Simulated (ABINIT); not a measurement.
CaSi2:

```
Ca Si
1.0
     1.91913    1.10801    5.27851
    -1.91913    1.10801    5.27851
     0.00000   -2.21602    5.27851
Ca Si
1 2
Direct
  0.00000 0.00000 0.00000
  0.19684 0.19684 0.19684
  0.80316 0.80316 0.80316
```

The cell is a database's computed one.

Base run:

| Item | Value |
| --- | --- |
| Program | ABINIT 10.8.3 (patched build) |
| Functional | PW91 |
| Potentials or basis | JTH PAW PBE v2.0 |
| Cutoff | 517 eV |
| k mesh | 8 × 8 × 8 |
| Occupations | fermi-dirac, width 0.05 eV |
| Spin | no spin polarisation |

Its results: band gap on the k mesh none (metal or under the smearing width); pressure 0.1 GPa; largest force 0.106 eV/Å.

After a change of settings the same cell gave: band gap on the k mesh none (metal or under the smearing width); pressure -2.1 GPa; largest force 0.045 eV/Å. Which change was it?
A. functional from PW91 to rPW86PBE
B. functional from PW91 to SOGGA
C. functional from PW91 to PBEsol; k mesh from 8 × 8 × 8 to 3 × 3 × 3
D. functional from PW91 to HCTH407

B.

SOGGA binds more tightly than PW91, so the same cell stands under less pressure.

Caveats: the PAW data sets were made with another functional, which shifts forces and pressure a little.

Runs at the PBE level aren't shown here.

Wall time of the runs with 3 atoms in the input: PBEsol single point (2 runs), 29 to 61 s each; PW91 band structure, 3.2 min; SOGGA band structure, 3.2 min; HCTH407 band structure, 3.5 min; rPW86PBE band structure, 4 min. They ran on one thread of Arm Neoverse V2. Launch command: `abinit run.abi > log 2>&1`. This isn't a like-for-like benchmark. The hosts were shared, so the times are rough.
